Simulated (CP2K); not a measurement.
# FeO (Wuestite) under changes of volume

One of the cells (10.067 Å³/atom); the others are scaled copies at fixed shape and fractional positions:

```
CELL_PARAMETERS angstrom
3.06986 0.00000 0.00000
1.56698 2.63981 0.00000
1.56698 0.89210 2.48451
ATOMIC_POSITIONS crystal
Fe 0.00000 0.00000 0.00000
O 0.50000 0.50000 0.50000
```

- Program: CP2K 2026.2
- Functional: PBEsol
- Potentials or basis: POTENTIAL_UZH Fe GTH-PBE-q16, O GTH-PBE-q6; TZVP-MOLOPT-PBE-GTH basis
- Density cutoff: 8163 eV
- k mesh: 11 × 11 × 11
- Occupations: fermi-dirac, width 0.05 eV
- Spin: collinear spin, ferromagnetic start
- Starting moments: [3.0, 0.0] μB

| volume (Å³/atom) | energy over the lowest point (meV/atom) | pressure (GPa) |
| --- | --- | --- |
| 9.463 | 1.56 | 3.6 |
| 9.664 | 0.00 | -0.9 |
| 9.866 | 3.80 | -4.9 |
| 10.067 | 12.40 | -8.5 |
| 10.268 | ? | ? |
| 10.470 | 41.93 | -14.5 |
| 10.671 | 61.09 | -17.0 |

What does the run at 10.268 Å³/atom give?

Energy over the lowest point 25.26 meV/atom; pressure -11.7 GPa.

Worked out: A Birch-Murnaghan fit of order 3 (a polynomial in V^(-2/3)) to the other rows has its minimum at 9.62 Å³/atom with B0 = V·E''(V) = 221 GPa and B' = 6.2 at fixed shape and positions, which overstates the stiffness. It gives 25.36 meV/atom at 10.268 Å³/atom, against the run's 25.26, and -dE/dV = -11.7 GPa, against -11.7.

Energies are extrapolated to zero smearing.

Caveats: the potentials were made for another functional, which shifts forces and pressure; the basis of atomic orbitals isn't converged, which shifts pressures, moduli and gaps; a cell with one magnetic atom can't hold antiferromagnetic order, which such compounds often take.

Cost: 7 timed runs behind this (PBEsol single point; inputs of 2 atoms) took 1.8 to 8.3 min of wall time each (median 2.4 min), on one thread of Intel Xeon 6975P-C (Granite Rapids). Launch command: `OMP_NUM_THREADS=1 cp2k.psmp -i feo_eos.inp -o feo_eos.out`. The hosts were shared with other jobs.
